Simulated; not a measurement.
**Relaxing CaCd**

The calculation used DFT PBE, scalar-relativistic, plane waves, PAW. Cutoff 420 eV, Γ-centred k mesh, Gaussian smearing, no spin polarisation in the final step.

This is the end of a relaxation of cell and atoms.

```xyz
2
Lattice="3.8489 0.0000 0.0000 0.0000 3.8489 0.0000 0.0000 0.0000 3.8489" Properties=species:S:1:pos:R:3 pbc="T T T"
Ca    0.0000    0.0000    0.0000
Cd    1.9244    1.9244    1.9244
```

Energies over the elements count from the elements' standard structures at the same level, with no empirical corrections.

(1) What space group does it have?

(2) What is its formation energy per atom?

(3) Is it a metal?

Results:

(1) Pm-3m (No. 221). Conventional cell: a = 3.849 Å. Around Ca lie 8 Cd at 3.33 Å and 6 Ca at 3.85 Å; Cd has 8 Ca at 3.33 Å and 6 Cd at 3.85 Å.

(2) -0.36 eV/atom.

(3) Yes, bands cross the Fermi level on the 14×14×14 mesh.

The final run used a 14×14×14 mesh on its 2-atom cell and 0.10 eV smearing. For metals, differences of a few meV/atom aren't resolved.

Cost: 2 runs of about 0.5 core-minutes in all, on Arm Neoverse V1 (shared hosts).